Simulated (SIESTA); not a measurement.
**NbAs2 under changes of volume**

One of the cells (18.251 Å³/atom); the others are scaled copies at fixed shape and fractional positions:

```
Nb As
1.0
     4.70948   -1.70235    0.00000
     4.70948    1.70235    0.00000
    -3.85761    0.00000    6.82942
Nb As
2 4
Cartesian
  -1.2178 0.0000 4.7505
  6.7791 0.0000 2.0789
  1.4742 -0.0409 4.1468
  4.0871 -0.0409 2.6826
  4.3428 0.2281 6.6539
  1.2186 0.2281 0.1755
```

- Program: SIESTA 5.4.2
- Functional: PBEsol
- Potentials or basis: PseudoDojo 0.4 standard (PBEsol files)
- Basis: DZP (energy shift 0.003 Ry; two zetas on semicore shells)
- Grid cutoff: 800 Ry
- Energy shift: 0.003 Ry
- k mesh: 9 × 9 × 4
- Occupations: fermi-dirac, width 0.05 eV
- Spin: no spin polarisation

```csv
volume (Å³/atom),energy over the lowest point (meV/atom),pressure (GPa),largest force (eV/Å)
16.819,?,?,?
17.177,27.16,9.3,1.263
17.535,10.61,5.6,1.170
18.251,0.00,-0.6,1.020
18.609,4.37,-3.2,0.955
18.967,14.27,-5.6,0.898
```

Problem. What does the run at 16.819 Å³/atom give?

Solution. Energy over the lowest point 52.21 meV/atom; pressure 13.3 GPa; largest force 1.361 eV/Å.

Worked out: A Birch-Murnaghan fit of order 3 (a polynomial in V^(-2/3)) to the other rows has its minimum at 18.17 Å³/atom with B0 = V·E''(V) = 144 GPa and B' = 4.7 at fixed shape and positions, which overstates the stiffness. It gives 52.43 meV/atom at 16.819 Å³/atom, against the run's 52.21, and -dE/dV = 13.4 GPa, against 13.3.

Energies are extrapolated to zero smearing.

Caveats: the basis of atomic orbitals isn't converged, which shifts pressures, moduli and gaps; forces of over 1 eV/Å show positions far from the minimum, so gaps and moduli don't describe the material at rest (some runs).

Timing: 6 timed runs behind this (PBEsol single point; inputs of 6 atoms) took 4.2 to 5.7 min of wall time each (median 4.9 min), on one thread of Intel Xeon 6975P-C (Granite Rapids). Launch command of the longest: `siesta NbAs2.fdf > NbAs2.out 2>&1`. The hosts were shared with other jobs.
